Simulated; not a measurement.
Calculated gradients around a point defect for AlP with boron replacing Al

Defect: boron replacing Al, neutral cell, 54 atoms; a supercell of AlP (zinc blende type, F-43m) built from a COD entry, with the ions relaxed around the defect (PBE).

Space group F-43m (No. 216); a = 16.3530 Å.

| site | Wyckoff | site symmetry | x | y | z |
| --- | --- | --- | --- | --- | --- |
| B | 4a | -43m | 0.0000 | 0.0000 | 0.0000 |
| Al2 | 48h | ..m | 0.1640 | 0.0001 | 0.1640 |
| Al5 | 16e | .3m | 0.3331 | 0.8331 | 0.1669 |
| Al9 | 16e | .3m | 0.6667 | 0.6667 | 0.3333 |
| Al15 | 24f | 2.mm | 0.5000 | 0.6666 | 0.5000 |
| P28 | 16e | .3m | 0.0735 | 0.9265 | 0.0735 |
| P29 | 24g | 2.mm | 0.2500 | 0.9174 | 0.2500 |
| P33 | 48h | ..m | 0.5833 | 0.7500 | 0.4167 |
| P41 | 16e | .3m | 0.4165 | 0.5835 | 0.4165 |
| P54 | 4c | -43m | 0.7500 | 0.2500 | 0.7500 |

One atom of each set is listed; the run and its k-mesh use a cell of 54 atoms with edges of 11.56, 11.56, 11.56 Å.

Computed with an electronic-structure code: DFT, PBE, plane waves and PAW, scalar-relativistic, 420 eV cutoff, Γ-centred 2×2×2 k-points, Fermi–Dirac smearing 0.01 eV.

V_zz is the principal component of the electric field gradient with the largest magnitude, η = (V_xx − V_yy)/V_zz and C_Q = eQV_zz/h.

Moments used: Q(11B) = 40.59 mb; Q(27Al) = 146.6 mb. A dash for C_Q marks nuclei without such a moment.

Question: List the sites by distance from the defect with their parameters.

Answer: The run is not spin-polarised.

```tsv
site	atoms alike	distance (Å)	to the next image (Å)	V_zz (10²¹ V/m²)	η	C_Q (MHz)
B	1	0.00	11.56	0.00	–	0
P28	4	2.08	9.94	3.67	0.00	–
Al2	12	3.79	7.77	0.56	0.72	1.98
P33	12	4.52	8.06	0.13	0.32	–
Al15	6	5.45	8.62	0.032	0.69	0.112
P29	6	5.94	5.94	1.54	0.09	–
Al9	4	6.68	6.68	-0.035	0.00	-0.123
Al5	4	6.68	6.68	0.085	0.00	0.303
P41	4	7.08	7.08	-0.031	0.00	–
P54	1	7.08	7.08	0.00	–	–
```

In the pure host every site is cubic and has no gradient, so all of these come from the defect and its images; values under about 0.05 can also be noise of the relaxation.

The impurity has 4 P at 2.08 Å.

The defect repeats with the cell of 54 atoms, so it feels its images. P29, Al9, Al5, P41 and P54 lie about as near to a second image as to the first, so V_zz and η there (zeros too) aren't those beside a lone defect. The relaxation keeps the site symmetry -43m of the start, so the impurity can't leave its site; a start off the site could end lower.

The relaxation (5 steps) took 3.1 min of wall time (3.1 min of CPU time) and 1.7 GiB at its peak, on 1 thread of Arm Neoverse V2 (aarch64; 8 cores open to the job, memory cap 3.0 GiB, no GPU), a shared host with a load of 0.3 a core.
